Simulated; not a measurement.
Crystal: GaNi.

```xyz
2
Lattice="2.8860 0.0000 0.0000 0.0000 2.8860 0.0000 0.0000 0.0000 2.8860" Properties=species:S:1:pos:R:3 pbc="T T T"
Ga    0.0000    0.0000    0.0000
Ni    1.4430    1.4430    1.4430
```

Below is the output of the program for this cell. Logs are shortened: lines on timing, memory, paths and dates and some standing lists are left out, and cuts for length are marked.

```text
Warning: RAYON_NUM_THREADS=2 ignored (pool sized by the plan → 2); use --threads N
Ga: projections on atomic orbitals take those of the free atom 1s2 2s2 2p6 3s2 3p6 3d10 4s2 4p1, of charge +0.00 (hamiltonian.pseudopotentials.projection_atoms)
Ni: projections on atomic orbitals take those of the free atom 1s2 2s2 2p6 3s2 3p6 3d8 4s2, of charge +0.00 (hamiltonian.pseudopotentials.projection_atoms)
LAPW: plane waves up to 8.972 Å⁻¹, error target 1.0e-3 eV per atom; small_component_spin mean_spin; Ni in spheres of 1.250 Å, 18 of its electrons in bands, Dirac shells []; Ga in spheres of 1.249 Å, 21 of its electrons in bands, Dirac shells [] (how accurate: hamiltonian.pseudopotentials.lapw.basis_error, Limitations)
Engine: dft, x86_64-unknown-linux-gnu
Pseudopotentials: kind: all_electron
Pseudopotential: Ga, LAPW, valence charge 21, lapw/all_electron/scalar/gaussian/Ga, Koelling and Harmon's equation, gaussian nucleus
Pseudopotential: Ni, LAPW, valence charge 18, lapw/all_electron/scalar/gaussian/Ni, Koelling and Harmon's equation, gaussian nucleus
Functional definition: PBE
  parameter kappa = 0.804
  parameter beta = 0.06672455060314922
  exchange = pbe_x(kappa = kappa, mu = beta*pi^2/3)
  correlation = pbe_c(beta = beta)
Crystal: 2 atoms, lattice volume = 24.037 Å³
Basis set: ecut = 306.7132259299259 eV, 257 PW (Γ), exchange–correlation at level 2
Bands: 24, of which v1, the nominal top of the filled ones, is band 20 counted from 1 (19 counted from 0)
Symmetry: 48 space group operations
Space group: Pm-3m (ITA 221), of the structure as read, at distance tolerance 2.9e-5 Å
Magnetic group: BNS 221.92 (UNI 1594), of the structure as read, at distance tolerance 2.9e-5 Å
k-points: 35 of 729
[... 23 lines left out ...]
SCF converged after 11 iterations
Magnetization: 0.0000 μB (19.5000 up, 19.5000 down)
Absolute magnetization: 0.0000 μB (∫|ρ↑−ρ↓|)
Spin contamination: 0.0000 ħ² per cell (⟨S²⟩ above its minimum at these occupations)
Per-site moments (μB) at R_I (Å): [(1.1680455891394104e-7, 1.248909754852955), (4.3015089445930244e-7, 1.2504395232257277)]
Free energy (F): -94283.391638 eV
Harris-Foulkes:  -94283.391638 eV  (|F-HF|=2.91e-11)
Internal energy: -94283.381929 eV  (E = F + TS)
E sigma→0 (E₀):  -94283.386783 eV
Entropy (-TS):   -0.009709 eV (-4.854 meV/atom)
Fermi energy:    18.395138 eV
--- Per-component energies (eV) ---
  E_band       = -918.890863
  E_kinetic    = 95988.126877
  E_xc         = -3793.435530
  E_electrostatic = -186478.073276  (all electrons and nuclei)
  E_smearing   = -0.009709  (= −TS)
  E_closure    = 0.000000  (closes the sum)
  E_atoms      = -94272.700463  (free atoms, spherical and without spin; not in F)
  Σ components = -94283.391638   (vs F -94283.391638, Δ=0.00e0)
  Basis errors (estimates in eV, not in F): energy 2.6e-4 per atom: plane waves 2.4e-4 (1.3e-4 summed), levels above the bands 8.3e-51, relativity 4.4e-9, radial functions 1.2e-5, core shells 1.3e-10; eigenvalues (radial functions only) 1.3e-6; not estimated: angular momenta, meshes, grids; target (lapw.basis_error) 1.0e-3; muffin-tin radii Ni 1.250 Å, Ga 1.249 Å
--- Forces (eV/Å), atoms counted from 1 ---
  atom   1  Ga    -0.00000000    -0.00000000    -0.00000000
  atom   2  Ni     0.00000000     0.00000000     0.00000000
  max |Σ_I F_I| component: 4.72e-30 eV/Å
--- Stress (GPa, compression-positive) ---
        5.625907       0.000000       0.000000
        0.000000       5.625907       0.000000
        0.000000       0.000000       5.625907
  P = ⅓ Tr σ = 5.6259 GPa (56.259 kbar)
--- Band table (eV; the first three rows and the last of 70) ---
  k-point 0 ↑: bands = ["-125.5011", "-84.8167", "-76.2316", "-76.2316", "-76.2316", "-45.2287", "-45.2287", "-45.2287", "3.1247", "3.1247", "3.4635", "3.4635", "3.4635", "6.1774", "15.4932", "15.4932", "16.9982", "16.9982", "16.9982", "23.3279", "23.3279", "23.3279", "28.9149", "28.9149"]
  k-point 1 ↑: bands = ["-125.5011", "-84.8165", "-76.2320", "-76.2316", "-76.2316", "-45.2314", "-45.2285", "-45.2285", "3.1307", "3.1555", "3.4518", "3.4518", "3.4660", "6.4086", "15.4537", "15.5148", "16.8766", "16.8766", "16.9987", "21.6848", "23.7069", "23.7069", "28.9843", "29.5722"]
  k-point 2 ↑: bands = ["-125.5010", "-84.8161", "-76.2329", "-76.2315", "-76.2315", "-45.2381", "-45.2280", "-45.2280", "3.1459", "3.2304", "3.4224", "3.4224", "3.4723", "7.1028", "15.1079", "15.5704", "16.6019", "16.6019", "16.9998", "19.3267", "24.7520", "24.7520", "29.1919", "29.9653"]
  k-point 34 ↓: bands = ["-125.5006", "-84.8127", "-76.2342", "-76.2342", "-76.2342", "-45.2467", "-45.2467", "-45.2467", "3.2066", "3.2127", "3.2127", "3.6039", "3.6039", "13.7956", "14.2170", "14.2170", "17.3806", "17.3806", "19.0563", "20.2034", "21.2990", "21.2990", "23.3968", "23.3968"]
--- Löwdin populations: 2 sites ---
  site symbol       q [e]    m [muB]
     0     Ga     31.5257     0.0000
     1     Ni     27.3519     0.0000
  spilling = 0.002073 (of n_electrons = 59.000000)
```

**Question.** Write the input and the command behind it.

**Answer.** Single point with PBE, collinear spin, ferromagnetic start. The files as run (others can give the same):

input.yaml
```yaml
crystal:
  lattice:
    - [2.886, 0.0, 0.0]
    - [0.0, 2.886, 0.0]
    - [0.0, 0.0, 2.886]
  atoms:
    - { symbol: Ga, position: [0.0, 0.0, 0.0] }
    - { symbol: Ni, position: [0.5, 0.5, 0.5], spin: 1.0 }
kpoints:
  mp_grid: { grid: [9, 9, 9] }
scf:
  occupations: { method: fermi_dirac, width: 0.05 }
hamiltonian:
  xc: pbe
  pseudopotentials: { kind: all_electron, lapw: { basis_error: 0.001 } }
magnetization:
  spin_polarized: true
output:
  forces: true
  stress: true
  eigenvalues: true
  populations: true
```

Potentials or basis: all-electron LAPW, scalar-relativistic.
Run with:
```console
$ dft run input.yaml --threads 2 --pin off --max-ram 6144MiB --backend cpu --events-out ev --progress --plain --runs-dir out
```

Caveat: the starting moments weren't kept.

Timing: the PBE single point behind this (2 atoms in its input) needed 26 s of wall time on 2 threads of Intel Xeon at 2.5 GHz (Skylake/Cascade Lake), with a peak memory of 0.46 GiB. The host was shared, so the time is rough. The program was a development build.
